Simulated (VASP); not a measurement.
# YbB6 under changes of volume

One of the cells (10.373 Å³/atom); the others are scaled copies at fixed shape and fractional positions:

```
Yb B
1.0
     4.17185    0.00000    0.00000
     0.00000    4.17185    0.00000
     0.00000    0.00000    4.17185
Yb B
1 6
Direct
  0.00000 0.00000 0.00000
  0.50000 0.50000 0.79300
  0.50000 0.50000 0.20700
  0.50000 0.79300 0.50000
  0.79300 0.50000 0.50000
  0.50000 0.20700 0.50000
  0.20700 0.50000 0.50000
```

| Quantity | Value |
| --- | --- |
| Program | VASP 6.6.1 |
| Functional | PBEsol |
| Potentials or basis | VASP PAW PBE potentials, release 64 (Yb, B) |
| Cutoff | 520 eV |
| k mesh | 7 × 7 × 7 |
| Occupations | fermi-dirac, width 0.05 eV |
| Spin | collinear spin, ferromagnetic start |
| Starting moments | [1.0, 0.0, 0.0, 0.0, 0.0, 0.0, 0.0] μB |

```csv
volume (Å³/atom),energy over the lowest point (meV/atom),pressure (GPa),largest force (eV/Å)
9.559,10.22,7.5,2.270
9.762,2.81,3.9,2.062
9.966,0.00,0.4,1.866
10.373,?,?,?
10.576,15.42,-8.3,1.342
10.779,27.38,-10.7,1.183
```

Problem. What does the run at 10.373 Å³/atom give?

Solution. Energy over the lowest point 6.67 meV/atom; pressure -5.7 GPa; largest force 1.506 eV/Å.

Worked out: A Birch-Murnaghan fit of order 3 (a polynomial in V^(-2/3)) to the other rows has its minimum at 10.00 Å³/atom with B0 = V·E''(V) = 161 GPa and B' = 3.4 at fixed shape and positions, which overstates the stiffness. It gives 6.67 meV/atom at 10.373 Å³/atom, against the run's 6.67, and -dE/dV = -5.6 GPa, against -5.7.

Energies are extrapolated to zero smearing.

Caveats: the PAW data sets were made with another functional, which shifts forces and pressure a little; without U or exact exchange the f levels are misplaced, which can shift volumes.

Timing: 6 timed runs behind this (PBEsol equation of state; inputs of 7 atoms) took 83 s to 3.4 min of wall time each (median 92 s), on 2 MPI ranks of Intel Xeon Platinum 8488C (Sapphire Rapids). Launch command: `mpirun -np 2 vasp_std > vasp.out`. The hosts were shared with other jobs.
